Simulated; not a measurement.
# K₄Al₃Si₃ClO₁₂ — ¹⁷O NMR of the central transition

Cell: a COD entry (perhaps calculated rather than measured) whose atoms were relaxed with PBE, the cell held.

```cif
data_K4Al3Si3ClO12
_symmetry_space_group_name_H-M 'P-43n'
_symmetry_Int_Tables_number 218
_cell_length_a 9.2530
_cell_length_b 9.2530
_cell_length_c 9.2530
_cell_angle_alpha 90.000
_cell_angle_beta 90.000
_cell_angle_gamma 90.000
loop_
_atom_site_label
_atom_site_type_symbol
_atom_site_symmetry_multiplicity
_atom_site_Wyckoff_symbol
_atom_site_fract_x
_atom_site_fract_y
_atom_site_fract_z
K K 8 e 0.1837 0.1837 0.1837
Al Al 6 c 0.2500 0.5000 0.0000
Si Si 6 d 0.2500 0.0000 0.5000
Cl Cl 2 a 0.0000 0.0000 0.0000
O O 24 i 0.1539 0.1447 0.4720
```

One atom of each set is listed.

Method: Kohn–Sham DFT, PBE, plane waves and PAW, scalar-relativistic, 420 eV cutoff, Γ-centred 3×3×3 k-points, Fermi–Dirac smearing 0.02 eV.

¹⁷O has I = 5/2 and Q = -25.58 mb (Pyykkö 2018); at 16.4 T its Larmor frequency is ν₀ = 94.7 MHz. Only the quadrupole interaction is simulated: positions count from each site's isotropic chemical shift, and J coupling is left out, as are shift anisotropy and dipolar coupling, which fast spinning averages.

Simulated pattern of one O site (fast magic-angle spinning, Gaussian broadening 0.06 kHz):

```json
{"offset (kHz)": "-2.947", "height": "0"}
{"offset (kHz)": "-2.827", "height": "4"}
{"offset (kHz)": "-2.706", "height": "6"}
{"offset (kHz)": "-2.586", "height": "7"}
{"offset (kHz)": "-2.466", "height": "7"}
{"offset (kHz)": "-2.346", "height": "7"}
{"offset (kHz)": "-2.225", "height": "7"}
{"offset (kHz)": "-2.105", "height": "8"}
{"offset (kHz)": "-1.985", "height": "8"}
{"offset (kHz)": "-1.865", "height": "31"}
{"offset (kHz)": "-1.744", "height": "83"}
{"offset (kHz)": "-1.624", "height": "72"}
{"offset (kHz)": "-1.504", "height": "55"}
{"offset (kHz)": "-1.383", "height": "49"}
{"offset (kHz)": "-1.263", "height": "47"}
{"offset (kHz)": "-1.143", "height": "46"}
{"offset (kHz)": "-1.023", "height": "47"}
{"offset (kHz)": "-0.902", "height": "50"}
{"offset (kHz)": "-0.782", "height": "55"}
{"offset (kHz)": "-0.662", "height": "66"}
{"offset (kHz)": "-0.542", "height": "100"}
{"offset (kHz)": "-0.421", "height": "89"}
{"offset (kHz)": "-0.301", "height": "25"}
{"offset (kHz)": "-0.181", "height": "0"}
```

**Question.** Which |C_Q| and η does the pattern imply?

**Answer.** The pattern spans 2.52 kHz before broadening and its centre of gravity is at -1.14 kHz, which fixes P_Q; the places of the horns and steps fix η. That gives P_Q = 4.24 MHz, |C_Q| = 4.23 MHz and η = 0.11. The sign of C_Q can't be read from the pattern.

At O V_zz runs parallel to the line that joins its two neighbours (within 7°).

The database entry as given showed forces above 3 eV/Å or a pressure above 30 GPa, though relaxing it moves no atom far.

The relaxation (7 steps) took 2.6 min of wall time (2.6 min of CPU time) and 1.5 GiB at its peak, on 1 thread of AMD EPYC 9R45 96-Core Processor (Zen 5) (x86_64; 48 cores open to the job, memory cap 3.0 GiB, no GPU), a shared host with a load of 0.8 a core.
